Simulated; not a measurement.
This script for the program's Python interface starts 5 runs on MgAlB₄, space group P6/mmm. What input does the engine get in each?

The script, `compress.py`:
```python
"""Cell of MgAlB4 under pressure."""

import dft
import numpy as np
import pandas as pd
from pymatgen.core import Lattice, Structure
from pymatgen.io.ase import AseAtomsAdaptor

def edges_and_angles(cell):
    cell = np.asarray(cell)
    a, b, c = np.linalg.norm(cell, axis=1)
    cosines = cell[1] @ cell[2] / (b * c), cell[0] @ cell[2] / (a * c), cell[0] @ cell[1] / (a * b)
    return (a, b, c, *np.degrees(np.arccos(cosines)))

pmg_structure = Structure(
    Lattice([[3.02732, 0.0, 0.0], [-1.51366, 2.62174, 0.0], [0.0, 0.0, 6.72194]]),
    ["Mg", "Al", "B", "B", "B", "B"],
    [
        [0.0, 0.0, 0.5],
        [0.0, 0.0, 0.0],
        [2 / 3, 1 / 3, 0.23369],
        [1 / 3, 2 / 3, 0.76631],
        [1 / 3, 2 / 3, 0.23369],
        [2 / 3, 1 / 3, 0.76631],
    ],
)
mgalb4 = dft.Crystal.from_ase(AseAtomsAdaptor.get_atoms(pmg_structure))

setup = (
    mgalb4.calculation()
    .functional("PBEsol")
    .occupations(dft.OccupationsMethod.COLD, width=150 * dft.meV)
    .kpoints(9, 9, 4)
)

# H = F + PV, with 1 GPa A^3 = 1/160.21766 eV
rows = []
for pressure in [0, 10, 20, 30, 40]:
    outcome = setup.relax(cell=True, pressure=pressure).run(threads=1, backend="cpu")
    cell = outcome.lattice.cell_ang
    n_atoms = len(outcome.lattice.sites)
    volume = abs(np.linalg.det(cell)) / n_atoms
    enthalpy = outcome.report["free_energy_ev"] / n_atoms + pressure * volume / 160.21766
    rows.append((pressure, volume, enthalpy, *edges_and_angles(cell)))
    print(f"{pressure} GPa done: {volume:.4f} A^3/atom")

table = pd.DataFrame(rows, columns=["P_GPa", "V_A3_atom", "H_eV_atom", "a", "b", "c", "alpha", "beta", "gamma"])
print(table.round(4).to_string(index=False))
p, v = np.array([row[0] for row in rows], float), np.array([row[1] for row in rows])
print("mean bulk modulus between rows (GPa):", np.round(-np.diff(p) / np.diff(np.log(v)), 1))
```

Run 1:
```yaml
crystal:
  lattice:
    - [3.02732, 0.0, 0.0]
    - [-1.51366, 2.62174, 0.0]
    - [0.0, 0.0, 6.72194]
  atoms:
    - { symbol: Mg, position: [0.0, 0.0, 0.5] }
    - { symbol: Al, position: [0.0, 0.0, 0.0] }
    - { symbol: B, position: [0.6666666666666666, 0.3333333333333333, 0.23369] }
    - { symbol: B, position: [0.3333333333333333, 0.6666666666666666, 0.76631] }
    - { symbol: B, position: [0.3333333333333333, 0.6666666666666666, 0.23369] }
    - { symbol: B, position: [0.6666666666666666, 0.3333333333333333, 0.76631] }
kpoints:
  mp_grid:
    grid: [9, 9, 4]
hamiltonian:
  xc: pbesol
scf:
  occupations:
    method: cold
    width: 0.15
relax:
  cell:
    p_target: 0.0
```

Run 2, against run 1:
```diff
-    p_target: 0.0
+    p_target: 10.0
```

Run 3, against run 1:
```diff
-    p_target: 0.0
+    p_target: 20.0
```

Run 4, against run 1:
```diff
-    p_target: 0.0
+    p_target: 30.0
```

Run 5, against run 1:
```diff
-    p_target: 0.0
+    p_target: 40.0
```

```console
$ python compress.py
DeckWarning: basis.ecutwfc = 420 eV, auto-derived from the records' recommended cutoffs: set by Mg (normal level)
0 GPa done: 8.8692 A^3/atom
10 GPa done: 8.4090 A^3/atom
20 GPa done: 8.0429 A^3/atom
30 GPa done: 7.7376 A^3/atom
40 GPa done: 7.4767 A^3/atom
 P_GPa  V_A3_atom  H_eV_atom      a      b      c  alpha  beta  gamma
     0     8.8692  -508.0392 3.0312 3.0312 6.6875   90.0  90.0  120.0
    10     8.4090  -507.5006 2.9874 2.9874 6.5280   90.0  90.0  120.0
    20     8.0429  -506.9876 2.9507 2.9507 6.4002   90.0  90.0  120.0
    30     7.7376  -506.4954 2.9189 2.9189 6.2920   90.0  90.0  120.0
    40     7.4767  -506.0207 2.8910 2.8910 6.1979   90.0  90.0  120.0
mean bulk modulus between rows (GPa): [187.7 224.7 258.4 291.6]
```
(Warnings from the package without file and line.)

The volume falls from 8.87 Å³ an atom at 0 GPa to 7.48 at 40 GPa, by 15.7 %. Between 0 and 10 GPa, -V dP/dV is about 188 GPa, a mean over that step.

What to keep in mind:
- Total energies depend on the potentials; only differences at equal settings carry meaning.
- At a fixed pressure a relaxation lowers the enthalpy F + PV, while F alone can rise.
- For a metal this k-point mesh is coarse: on a finer one energies can move by several to tens of meV an atom and pressures by half a GPa or more, differences at one mesh by less.
- This cell is a computed structure, which may not be the phase found in nature.
- Symmetry holds the cell in this phase, whether or not it is the stable one at each pressure.
- Finished in 58 s on 1 thread of Arm Neoverse V2, on a shared host, peak memory 0.51 GiB.
